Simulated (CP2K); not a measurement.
# SnSb (Stistaite) (P1) in CP2K: convergence with smearing width

Aim: find how far smearing width must go before the results for SnSb (Stistaite) settle, at LDA. This setting moves, with any that are tied to it; all else stays.

Program: CP2K 2026.2. These are calculated values, not measurements. Logs are shortened: lines on timing, memory, paths and dates and some standing lists are left out, and cuts for length are marked.

### Step 1. The cell of the first run

The typed cell holds 2 atoms: a = 4.354 Å, b = 4.354 Å, c = 4.354 Å, α = 59.29°, β = 59.29°, γ = 59.29°.

The cell isn't the ideal one: atoms moved at random, drawn with an rms of 0.02 Å.

### Step 2. With smearing width 0.5 eV

Input file snsb_converge.inp:

```
&GLOBAL
  PROJECT snsb_converge
  RUN_TYPE ENERGY_FORCE
  PRINT_LEVEL LOW
&END GLOBAL
&FORCE_EVAL
  METHOD QS
  STRESS_TENSOR ANALYTICAL
  &DFT
    BASIS_SET_FILE_NAME BASIS_MOLOPT
    POTENTIAL_FILE_NAME GTH_POTENTIALS
    &MGRID
      CUTOFF 450
      REL_CUTOFF 60
      NGRIDS 5
    &END MGRID
    &QS
      METHOD GPW
      EPS_DEFAULT 1.0E-9
    &END QS
    &KPOINTS
      SCHEME MONKHORST-PACK 6 6 6
      GAMMA_CENTERED T
      SYMMETRY T
      SYMMETRY_BACKEND SPGLIB
    &END KPOINTS
    &SCF
      SCF_GUESS ATOMIC
      EPS_SCF 1.0E-6
      MAX_SCF 100
      ADDED_MOS 10
      CHOLESKY OFF
      EPS_EIGVAL 1.0E-7
      &DIAGONALIZATION ON
        ALGORITHM STANDARD
      &END DIAGONALIZATION
      &MIXING ON
        METHOD BROYDEN_MIXING
        ALPHA 0.4
        BETA 1.5
        NBUFFER 8
      &END MIXING
      &SMEAR ON
        METHOD FERMI_DIRAC
        ELECTRONIC_TEMPERATURE 5802.26
      &END SMEAR
    &END SCF
    &XC
      &XC_FUNCTIONAL
        &LDA_X
        &END LDA_X
        &LDA_C_PW
        &END LDA_C_PW
      &END XC_FUNCTIONAL
    &END XC
    &PRINT
      &KPOINTS ON
      &END KPOINTS
      &MULLIKEN ON
      &END MULLIKEN
      &MO ON
        ENERGIES T
        OCCUPATION_NUMBERS T
        &EACH
          QS_SCF 0
        &END EACH
        ADD_LAST NUMERIC
      &END MO
    &END PRINT
  &END DFT
  &SUBSYS
    &CELL
      ABC 4.3536877278 4.3536877278 4.3536877278
      ALPHA_BETA_GAMMA 59.2891995940 59.2891995941 59.2891995945
      PERIODIC XYZ
    &END CELL
    &COORD
      SCALED
      Sb  0.5043660000 0.4940390000 0.5020970000
      Sn  0.0021380000 -0.0005640000 -0.0003860000
    &END COORD
    &KIND Sb
      BASIS_SET DZVP-MOLOPT-SR-GTH-q5
      POTENTIAL GTH-PADE-q5
    &END KIND
    &KIND Sn
      BASIS_SET DZVP-MOLOPT-SR-GTH-q4
      POTENTIAL GTH-PADE-q4
    &END KIND
    &PRINT
      &ATOMIC_COORDINATES ON
      &END ATOMIC_COORDINATES
      &CELL ON
      &END CELL
      &SYMMETRY ON
      &END SYMMETRY
    &END PRINT
  &END SUBSYS
  &PRINT
    &FORCES ON
    &END FORCES
    &STRESS_TENSOR ON
    &END STRESS_TENSOR
  &END PRINT
&END FORCE_EVAL
```

Potentials or basis: GTH_POTENTIALS Sb GTH-PADE-q5, Sn GTH-PADE-q4; DZVP-MOLOPT-SR-GTH basis.

Command:

```bash
OMP_NUM_THREADS=1 cp2k.psmp -i snsb_converge.inp -o snsb_converge.out
```

Wall time 19 s (1 thread of Arm Neoverse V1, shared host); peak memory 0.26 GiB.

Results:

```yaml
Free_energy: -250.0114 eV
Pressure: -0.9 GPa
Largest_force: 0.019 eV/Å
Band_gap_on_the_k_mesh: none (metal or under the smearing width)
Mulliken_charges: Sb +0.24; Sn -0.24 e
```

### Step 3. With smearing width 0.3 eV

snsb_converge.inp, as its differences from that of step 2:

```diff
@@ -44,3 +44,3 @@
         METHOD FERMI_DIRAC
-        ELECTRONIC_TEMPERATURE 5802.26
+        ELECTRONIC_TEMPERATURE 3481.36
       &END SMEAR
```

Potentials or basis: GTH_POTENTIALS Sb GTH-PADE-q5, Sn GTH-PADE-q4; DZVP-MOLOPT-SR-GTH basis.

Command:

```bash
OMP_NUM_THREADS=1 cp2k.psmp -i snsb_converge.inp -o snsb_converge.out
```

Run time: 19 s. Hardware: 1 thread of Arm Neoverse V1, shared host; peak memory 0.26 GiB.

Results:

* Free energy: -249.7487 eV
* Pressure: -1.8 GPa
* Largest force: 0.020 eV/Å
* Band gap on the k mesh: none (metal or under the smearing width)
* Mulliken charges: Sb +0.24; Sn -0.24 e

### Step 4. With smearing width 0.2 eV

snsb_converge.inp, as its differences from that of step 3:

```diff
@@ -44,3 +44,3 @@
         METHOD FERMI_DIRAC
-        ELECTRONIC_TEMPERATURE 3481.36
+        ELECTRONIC_TEMPERATURE 2320.90
       &END SMEAR
```

Command:

```bash
OMP_NUM_THREADS=1 cp2k.psmp -i snsb_converge.inp -o snsb_converge.out
```

Run time: 19 s. Hardware: 1 thread of Arm Neoverse V1, shared host; peak memory 0.26 GiB.

What came out:

```
Free energy            : -249.6663 eV
Pressure               : -2.2 GPa
Largest force          : 0.023 eV/Å
Band gap on the k mesh : none (metal or under the smearing width)
Mulliken charges       : Sb +0.24; Sn -0.24 e
```

### Step 5. With smearing width 0.1 eV

snsb_converge.inp, as its differences from that of step 4:

```diff
@@ -44,3 +44,3 @@
         METHOD FERMI_DIRAC
-        ELECTRONIC_TEMPERATURE 2320.90
+        ELECTRONIC_TEMPERATURE 1160.45
       &END SMEAR
```

Command:

```bash
OMP_NUM_THREADS=1 cp2k.psmp -i snsb_converge.inp -o snsb_converge.out
```

Run time: 19 s. Hardware: 1 thread of Arm Neoverse V1, shared host; peak memory 0.26 GiB.

What came out:

```yaml
Free_energy: -249.6180 eV
Pressure: -2.4 GPa
Largest_force: 0.025 eV/Å
Band_gap_on_the_k_mesh: none (metal or under the smearing width)
Mulliken_charges: Sb +0.24; Sn -0.24 e
```

### Step 6. With smearing width 0.05 eV

snsb_converge.inp, as its differences from that of step 5:

```diff
@@ -44,3 +44,3 @@
         METHOD FERMI_DIRAC
-        ELECTRONIC_TEMPERATURE 1160.45
+        ELECTRONIC_TEMPERATURE 580.23
       &END SMEAR
```

Potentials or basis: GTH_POTENTIALS Sb GTH-PADE-q5, Sn GTH-PADE-q4; DZVP-MOLOPT-SR-GTH basis.

Command:

```bash
OMP_NUM_THREADS=1 cp2k.psmp -i snsb_converge.inp -o snsb_converge.out
```

Wall time 19 s (1 thread of Arm Neoverse V1, shared host); peak memory 0.26 GiB.

It converged, with:

- Free energy: -249.6063 eV
- Pressure: -2.5 GPa
- Largest force: 0.027 eV/Å
- Band gap on the k mesh: none (metal or under the smearing width)
- Mulliken charges: Sb +0.24; Sn -0.24 e

### Step 7. With smearing width 0.025 eV

snsb_converge.inp, as its differences from that of step 6:

```diff
@@ -44,3 +44,3 @@
         METHOD FERMI_DIRAC
-        ELECTRONIC_TEMPERATURE 580.23
+        ELECTRONIC_TEMPERATURE 290.11
       &END SMEAR
```

Command:

```bash
OMP_NUM_THREADS=1 cp2k.psmp -i snsb_converge.inp -o snsb_converge.out
```

It took 19 s on 1 thread of Arm Neoverse V1, shared host; peak memory 0.26 GiB.

The run converged. Its results:

```
Free energy            : -249.6024 eV
Pressure               : -2.5 GPa
Largest force          : 0.027 eV/Å
Band gap on the k mesh : none (metal or under the smearing width)
Mulliken charges       : Sb +0.24; Sn -0.24 e
```

### Step 8. With smearing width 0.01 eV

snsb_converge.inp, as its differences from that of step 7:

```diff
@@ -44,3 +44,3 @@
         METHOD FERMI_DIRAC
-        ELECTRONIC_TEMPERATURE 290.11
+        ELECTRONIC_TEMPERATURE 116.05
       &END SMEAR
```

Potentials or basis: GTH_POTENTIALS Sb GTH-PADE-q5, Sn GTH-PADE-q4; DZVP-MOLOPT-SR-GTH basis.

Command:

```bash
OMP_NUM_THREADS=1 cp2k.psmp -i snsb_converge.inp -o snsb_converge.out
```

snsb_converge.out:

```text

 CP2K| version string:                                       CP2K version 2026.2
 CP2K| Input file name                                         snsb_converge.inp

 GLOBAL| Force Environment number                                              1
 GLOBAL| Basis set file name                                        BASIS_MOLOPT
 GLOBAL| Potential file name                                      GTH_POTENTIALS
 GLOBAL| MM Potential file name                                     MM_POTENTIAL
 GLOBAL| Coordinate file name                                      __STD_INPUT__
 GLOBAL| Method name                                                        CP2K
 GLOBAL| Project name                                              snsb_converge
 GLOBAL| Run type                                                   ENERGY_FORCE
 GLOBAL| FFT library                                                       FFTW3
[... 8 lines left out ...]
 GLOBAL| CPU model name                                                  UNKNOWN

 CELL| Volume [angstrom^3]:                                            57.407656
 CELL| Vector a [angstrom]:       4.354     0.000     0.000   |a| =     4.353688
 CELL| Vector b [angstrom]:       2.223     3.743     0.000   |b| =     4.353688
 CELL| Vector c [angstrom]:       2.223     1.265     3.523   |c| =     4.353688
 CELL| Angle (b,c), alpha [degree]:                                    59.289200
 CELL| Angle (a,c), beta  [degree]:                                    59.289200
 CELL| Angle (a,b), gamma [degree]:                                    59.289200
 CELL| Numerically orthorhombic:                                              NO
 CELL| Periodicity                                                           XYZ

 CELL_REF| Volume [angstrom^3]:                                        57.407656
 CELL_REF| Vector a [angstrom     4.354     0.000     0.000   |a| =     4.353688
 CELL_REF| Vector b [angstrom     2.223     3.743     0.000   |b| =     4.353688
 CELL_REF| Vector c [angstrom     2.223     1.265     3.523   |c| =     4.353688
 CELL_REF| Angle (b,c), alpha [degree]:                                59.289200
 CELL_REF| Angle (a,c), beta  [degree]:                                59.289200
 CELL_REF| Angle (a,b), gamma [degree]:                                59.289200
 CELL_REF| Numerically orthorhombic:                                          NO
 CELL_REF| Periodicity                                                       XYZ
[... 10 lines left out ...]

  Total number of            - Atomic kinds:                                   2
                             - Atoms:                                          2
                             - Shell sets:                                     2
                             - Shells:                                        10
                             - Primitive Cartesian functions:                 10
                             - Cartesian basis functions:                     28
                             - Spherical basis functions:                     26

  Maximum angular momentum of- Orbital basis functions:                        2
                             - Local part of the GTH pseudopotential:          0
                             - Non-local part of the GTH pseudopotential:      4

 MODULE QUICKSTEP: ATOMIC COORDINATES IN ANGSTROM

[... 114 lines left out ...]

  *** SCF run converged in    11 steps ***

  Electronic density on regular grids:         -9.0000000000        0.0000000000
  Core density on regular grids:                8.9999999660       -0.0000000340
  Total charge density on r-space grids:       -0.0000000340
  Total charge density g-space grids:          -0.0000000340

  Overlap energy of the core charge distribution:               0.00000000015845
  Self energy of the core charge distribution:                -19.41352727251805
  Core Hamiltonian energy:                                      3.95001761144598
  Hartree energy:                                               8.72299237446725
  Exchange-correlation energy:                                 -2.43210252765433
  Electronic entropic energy:                                  -0.00003518810534
  Fermi energy:                                                 0.16241835928066

  Total energy:                                                -9.17265500219973
  Total energy (extrapolated to T->0):                         -9.17263740814706

 MO| EIGENVALUES AND OCCUPATION NUMBERS FOR K POINT 1
 MO|
 MO|  Index      Eigenvalue [a.u.]        Eigenvalue [eV]             Occupation
 MO|      1              -0.219784              -5.980623               2.000000
 MO|      2              -0.076864              -2.091576               2.000000
 MO|      3               0.153351               4.172903               2.000000
 MO|      4               0.153385               4.173814               2.000000
 MO|      5               0.207806               5.654693               0.000000
 MO|      6               0.236158               6.426173               0.000000
 MO|      7               0.236199               6.427290               0.000000
 MO|      8               0.266120               7.241498               0.000000
 MO|      9               0.481154              13.092869               0.000000
 MO|     10               0.493385              13.425697               0.000000
 MO|     11               0.493423              13.426724               0.000000
 MO|     12               0.703890              19.153829               0.000000
 MO|     13               0.703899              19.154067               0.000000
[... 271 lines left out ...]
 MO|      5               0.139557               3.797546               2.000000
 MO|      6               0.294295               8.008168               0.000000
 MO|      7               0.324428               8.828145               0.000000
 MO|      8               0.338577               9.213136               0.000000
 MO|      9               0.359115               9.772019               0.000000
 MO|     10               0.527546              14.355251               0.000000
 MO|     11               0.538296              14.647785               0.000000
 MO|     12               0.592474              16.122045               0.000000
 MO|     13               0.657506              17.891638               0.000000
 MO|     14               0.761104              20.710700               0.000000
 MO|     15               0.793161              21.583018               0.000000
 MO| Sum:                                                              10.000000
 MO| E(Fermi):            0.162418 a.u.          4.419628 eV
 MO| Band gap:            0.154738 a.u.          4.210622 eV

 [... the levels of further k-points ...]

 !-----------------------------------------------------------------------------!
                     Mulliken Population Analysis

 #  Atom  Element  Kind  Atomic population                           Net charge
       1     Sb       1          4.759716                              0.240284
       2     Sn       2          4.240284                             -0.240284
 # Total charge                              9.000000                  0.000000

 !-----------------------------------------------------------------------------!

 ENERGY| Total FORCE_EVAL ( QS ) energy [hartree]             -9.172655513842958

 FORCES| Atomic forces [hartree/bohr]
 FORCES|   Atom     x               y               z               |f|
 FORCES|      1 -1.02547136E-04  4.65967980E-04 -2.48000844E-04   5.37723434E-04
 FORCES|      2  1.02559606E-04 -4.65983769E-04  2.48010534E-04   5.37743964E-04
 FORCES| Sum     1.24706405E-08 -1.57895299E-08  9.69069657E-09
 FORCES| Total atomic force                                       2.23323919E-08

 STRESS| Analytical stress tensor [bar]
 STRESS|                        x                   y                   z
 STRESS|      x       -2.54015586480E+04  -8.88221599548E+02  -5.88075702106E+02
 STRESS|      y       -8.88221599548E+02  -2.42737011368E+04  -4.12232430038E+02
 STRESS|      z       -5.88075702106E+02  -4.12232430038E+02  -2.41060685199E+04
 STRESS| 1/3 Trace                                            -2.45937761016E+04
 STRESS| Determinant                                          -1.48322581968E+13

 STRESS| Eigenvectors and eigenvalues of the analytical stress tensor [bar]
 STRESS|                        1                   2                   3
 STRESS| Eigenvalues  -2.61405852744E+04  -2.39019307587E+04  -2.37388122716E+04
 STRESS|      x           0.821467470520     -0.507479586898     -0.260107023663
 STRESS|      y           0.464027739110      0.329733433447      0.822164290275
 STRESS|      z           0.331465612415      0.796078094001     -0.506349894872
```

Wall time 19 s (1 thread of Arm Neoverse V1, shared host); peak memory 0.26 GiB.

What came out:

| Item | Value |
| --- | --- |
| Free energy | -249.6007 eV |
| Pressure | -2.5 GPa |
| Largest force | 0.028 eV/Å |
| Band gap on the k mesh | none (metal or under the smearing width) |
| Mulliken charges | Sb +0.24; Sn -0.24 e |

### Step 9. Result

```csv
smearing width,"energy less the tightest run, at zero smearing (meV/atom)",pressure (GPa),largest force (eV/Å),SCF cycles,CPU time (s),peak memory (GiB)
0.5 eV,0.35,-0.86,0.019,11,19,0.26
0.3 eV,-0.32,-1.80,0.020,11,19,0.26
0.2 eV,-0.05,-2.16,0.023,11,19,0.26
0.1 eV,-1.29,-2.42,0.025,11,19,0.26
0.05 eV,-0.85,-2.46,0.027,11,19,0.26
0.025 eV,-0.26,-2.45,0.027,11,19,0.26
0.01 eV,0.00,-2.46,0.028,11,19,0.26
```

Against the tightest run, the energy stays within 1 meV/atom from 0.05 eV on; the pressure stays within 0.1 GPa from 0.1 eV on; the largest force stays within 0.005 eV/Å from 0.2 eV on. Narrower smearing needs a denser k mesh, so at a fixed mesh the narrowest width isn't the most accurate. The tightest run that finished is the yardstick and may itself not be fully converged.

Caveats: the basis of atomic orbitals isn't converged, which shifts pressures, moduli and gaps.
